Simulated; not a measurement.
**Structures of Hf2N2O: which is lowest?**

Plane-wave DFT with scalar-relativistic PAW potentials, cutoff 500 eV, Γ-centred meshes chosen by cell and gap, Gaussian smearing with energies taken to zero width. Every cell was relaxed (cell and atoms) in a run of its own, within the symmetry of its start. Functional: r2SCAN.

Relaxed structures (starts from databases or built by putting these elements on another compound's sites):
A. Cc, 10 atoms in the computed cell, a = 9.349 Å, b = 5.507 Å, c = 5.834 Å, β = 123.3°; sites (symmetry × multiplicity) Hf 1 × 4 + 1 × 4, N 1 × 4 + 1 × 4, O 1 × 4; start: database
B. P2_1/m, 10 atoms in the computed cell, a = 4.255 Å, b = 3.427 Å, c = 8.664 Å, β = 100.3°; sites (symmetry × multiplicity) Hf m × 2 + m × 2, N m × 2 + m × 2, O m × 2; start: database

**Question.** Rank them by energy. Could pressure change the order?

**Answer.**
```csv
structure,group,E − E(lowest) (meV/atom),V (Å³/atom),gap on mesh (eV)
A,Cc,0.0,12.56,2.85
B,P2_1/m,32,12.43,1.59
```

A is lowest, 32 meV/atom under B. The two lowest differ in volume by under 3 %, too little for a first-order estimate of what pressure does to that pair (other pairs aren't weighed here); with rigid cells even 3 % in favour of the higher one would need about 14 GPa. Other structures may lie lower than all of these, and vibrations aren't counted.

Spin-orbit coupling is left out, which matters for the bands of heavy elements.

Run times: of two timed runs behind this (r2SCAN cell relaxation; inputs of 10 atoms), the shorter needed 5.4 min of wall time and the longer 7.7 min, on 2 threads of Arm Neoverse V2 or Intel Xeon at 2.7 GHz. Launch command: `dft run input.yaml --threads 2 --pin off --max-ram 5120MiB --backend cpu --events-out ev --progress --plain --runs-dir out`. The hosts were shared, and the program was a development build.
